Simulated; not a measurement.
Crystal: GaP.

```
CELL_PARAMETERS angstrom
3.84172 0.00000 0.00000
-1.92086 3.32703 0.00000
0.00000 0.00000 6.33293
ATOMIC_POSITIONS crystal
Ga 0.33333 0.66667 0.00005
Ga 0.66667 0.33333 0.50005
P 0.33333 0.66667 0.37395
P 0.66667 0.33333 0.87395
```

Measurements of this composition are mostly on another form, of space group No. 216.

Base run:

```yaml
Program: an electronic-structure code
Functional: LDA
Potentials_or_basis: built-in PAW
Cutoff: "420 eV (not typed: the program's choice for these potentials)"
k_mesh: 8 × 8 × 4
Occupations: fermi-dirac, width 0.05 eV
Spin: no spin polarisation
```

Its results: band gap on the k mesh 1.20 eV, direct; pressure -2.8 GPa.

Task: After a change of settings the same cell gave: band gap on the k mesh 1.27 eV, direct; pressure -0.6 GPa. Which change was it?
A. functional from LDA to RPBE
B. functional from LDA to PBEsol
C. functional from LDA to PBE; occupations from fermi-dirac, width 0.05 eV to gaussian, width 0.029 eV
D. k mesh from 8 × 8 × 4 to 6 × 6 × 3; spin from no spin polarisation to spin-orbit coupling, no magnetisation; potential files from those of the base run to others of the same set

Result: B.

PBEsol binds less tightly than LDA, so the same cell stands under more pressure.

Caveats: the PAW data sets come from PBE, with cores solved anew for the run's functional, which leaves a small shift of forces and pressure.

Wall-clock times with 4 atoms in the input: PBE single point (2 runs), 2.8 to 3.2 s each; LDA band structure, 9.1 s; RPBE band structure, 11 s; PBEsol band structure, 11 s; LDA band structure with spin-orbit coupling, 60 s. They ran on 2 threads of Intel Xeon at 2.7 GHz. The times give a sense of scale, and aren't a controlled comparison. The hosts were shared with other jobs. The program was a development build.
